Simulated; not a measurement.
## C: the effect of functional

C:

```xyz
4
Lattice="1.2249 0.7072 8.2270 -1.2249 0.7072 8.2270 0.0000 -1.4144 8.2270" Properties=species:S:1:pos:R:3 pbc="T T T"
C     0.0000    0.0000    2.1515
C     0.0000    0.0000   18.6058
C     0.0000    0.0000    6.0752
C     0.0000    0.0000   22.5296
```

This isn't the form of C at room conditions, which is graphite.

The cell isn't the ideal one: volume scaled by 0.98.

Alike in all runs:

| Item | Value |
| --- | --- |
| Program | unnamed code |
| Task | single point |
| Potentials or basis | all-electron LAPW, scalar-relativistic |
| Basis error allowed | 0.002 eV/atom |
| k mesh | 12 × 12 × 12 |
| Occupations | fermi-dirac, width 0.05 eV |
| Spin | no spin polarisation |

```tsv
functional	cutoff	gap on the mesh (eV)	pressure (GPa)
LDA	489 eV (chosen from the basis error)	?	?
PBEsol	485 eV (chosen from the basis error)	0.19	2.5
r2SCAN	485 eV (chosen from the basis error)	0.20	1.4
```

What does the run with functional LDA give?

gap on the mesh 0.20 eV; pressure -1.6 GPa.

A k mesh can miss the band edges.

Wall-clock times with 4 atoms in the input: PBEsol single point, 39 s; LDA single point, 40 s; r2SCAN single point, 43 s. They ran on 2 threads of Arm Neoverse V1. This isn't a like-for-like benchmark. The hosts were shared, so the times are rough. The program was a development build.
